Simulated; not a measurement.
# SiO₂: pressure against volume

SiO₂, Ama2, a = 8.291 Å, b = 8.793 Å, c = 4.977 Å. This isn't the usual stable structure of the compound. The program: r2SCAN, PAW, 500 eV, Γ-centred 4×6×6 mesh on 12 atoms, Gaussian smearing 0.02 eV; no spin polarisation. Shape and atoms are relaxed at each volume; pressure is positive in compression.

```
V (Å³/atom) P (GPa)
     14.214     1.72
     14.667        ?
     15.121     0.00
     15.574    -0.71
     16.028    -1.36
```

Task: Take V0 = 15.121 Å³/atom, fit the third-order Birch–Murnaghan form to the other rows, and predict the missing pressure.

Result: With the Eulerian strain f = ½[(V0/V)^(2/3) − 1] and y = P/[3f(1 + 2f)^(5/2)], the form is the line y = B0 + 1.5 B0 (B0′ − 4) f. Rows (f, y): 0.02105, 24.57; -0.00974, 25.52; -0.01905, 26.22. Means f = -0.002580, y = 25.437; Σ(Δf)² = 0.0008809, ΣΔfΔy = -0.03398; the slope is their ratio. y = 25.34 − 38.57 f GPa, so B0 = 25.3 GPa and B0′ = 4 + 2 × (-38.57)/(3 × 25.34) = 2.99. At V = 14.667, f = 0.01027, y = 24.944 and P = 0.81 GPa. The run gave 0.81 GPa, the same to the digits shown.

Wall times with 12 atoms in the input, where recorded: r2SCAN cell relaxation, 1.8 min on 2 threads of Intel Xeon Platinum 8375C (Ice Lake); r2SCAN fixed-volume relaxation (4 runs), 2.5 to 3.1 min each on 2 threads of Arm Neoverse V1. This isn't a like-for-like benchmark. The hosts were shared, and the program was a development build.
